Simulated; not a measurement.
# Energy landscape near a InAu3 structure

The calculation used an electronic-structure code, DFT PBEsol, scalar-relativistic, plane waves, PAW.

Settings: cutoff 420 eV, Γ-centred mesh 15×15×6 on the computed 4-atom cell, Gaussian smearing of 0.10 eV; no spin polarisation.

Reference cell:

```yaml
crystal:
  lattice:
    - [3.16059, 0.00000, 0.00000]
    - [-1.58029, 2.73715, 0.00000]
    - [0.00000, 0.00000, 9.05757]
  atoms:
    - { symbol: In, position: [0.66667, 0.33333, 0.00000] }
    - { symbol: Au, position: [0.66667, 0.33333, 0.50000] }
    - { symbol: Au, position: [0.33333, 0.66667, 0.24840] }
    - { symbol: Au, position: [0.33333, 0.66667, 0.75160] }
```

Each variant moves atoms of this cell by the vectors given, if any (Å), and then applies a symmetric strain (tensor components, Cartesian axes). The reference cell isn't relaxed at this level. Energies are per atom at zero smearing, counted from the lowest variant. Pressure is positive in compression.

1. strain (xx yy zz yz xz xy, %) 3.33 3.33 -5.67 0.00 0.00 0.00; moves: Au3 (0.000, 0.000, 0.354); Au4 (0.000, 0.000, -0.354)
2. strain (xx yy zz yz xz xy, %) 1.02 1.02 -1.98 0.00 0.00 0.00; moves: In1 (0.000, 0.000, -0.011); Au2 (0.000, 0.000, -0.091); Au3 (0.000, 0.000, 0.030); Au4 (0.000, 0.000, 0.072)
3. strain (xx yy zz yz xz xy, %) 4.33 4.33 -1.67 0.00 0.00 0.00; moves: Au3 (0.000, 0.000, -0.141); Au4 (0.000, 0.000, 0.141)

```
variant  ΔE (meV/atom) P (GPa) largest force (eV/Å) space group
      1          165.6     4.38                  2.59        P-6m2
      2            0.0    -5.76                  0.77         P3m1
      3           83.5    -9.87                  0.76        P-6m2
```

Spin–orbit coupling is left out, which can shift energies with elements as heavy as these.

Run times: 3 timed runs behind this (PBEsol single point; inputs of 4 atoms) took 55 to 73 s of wall time each, on one thread (processor not recorded). Launch command: `dft run input.yaml --threads 1 --pin off --max-ram 1331MiB --backend cpu --events-out ev --progress --plain --runs-dir out`. The program was a development build.
